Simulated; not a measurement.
The system is Au.

```
Au
1.0
     0.00000    2.03500    2.03500
     2.03500    0.00000    2.03500
     2.03500    2.03500    0.00000
Au
1
Cartesian
  0.0000 0.0000 0.0000
```

```yaml
Program: an electronic-structure code
Task: relaxation of cell and atoms
Functional: r2SCAN
Potentials_or_basis: all-electron LAPW, scalar-relativistic
Basis_error_allowed: 0.001 eV/atom
k_mesh: 11 × 11 × 11
Occupations: fermi-dirac, width 0.05 eV
Spin: no spin polarisation
```

At the start: volume 16.85 Å³/atom.

Where does the relaxation end?

Over 4 steps the energy falls by 13.7 meV/atom and the volume is 17.53 Å³/atom (+4.0 %); space group Fm-3m (No. 225, to 0.05 Å).

Step by step:
```
step  energy change (eV)  largest force (eV/Å)  volume (Å³)
   1              0.0000                0.0000        16.85
   2             -0.0134                0.0000        17.64
   3             -0.0137                0.0000        17.53
   4             -0.0137                0.0000        17.53
```

Final structure:
```cif
data_structure
_symmetry_space_group_name_H-M 'P 1'
_symmetry_Int_Tables_number 1
_cell_length_a 2.9157
_cell_length_b 2.9157
_cell_length_c 2.9157
_cell_angle_alpha 60.000
_cell_angle_beta 60.000
_cell_angle_gamma 60.000
_cell_volume 17.53
loop_
_atom_site_label
_atom_site_type_symbol
_atom_site_fract_x
_atom_site_fract_y
_atom_site_fract_z
_atom_site_occupancy
Au1 Au 0.00000 0.00000 0.00000 1
```

Timing: the r2SCAN cell relaxation behind this took 28 s (wall time) on one thread of Arm Neoverse V2, with a peak memory of 0.31 GiB. The command was `dft run input.yaml --threads 1 --pin off --max-ram 3072MiB --backend cpu --events-out ev --progress --plain --runs-dir out`. The host was shared, so the time is rough. The program was a development build.
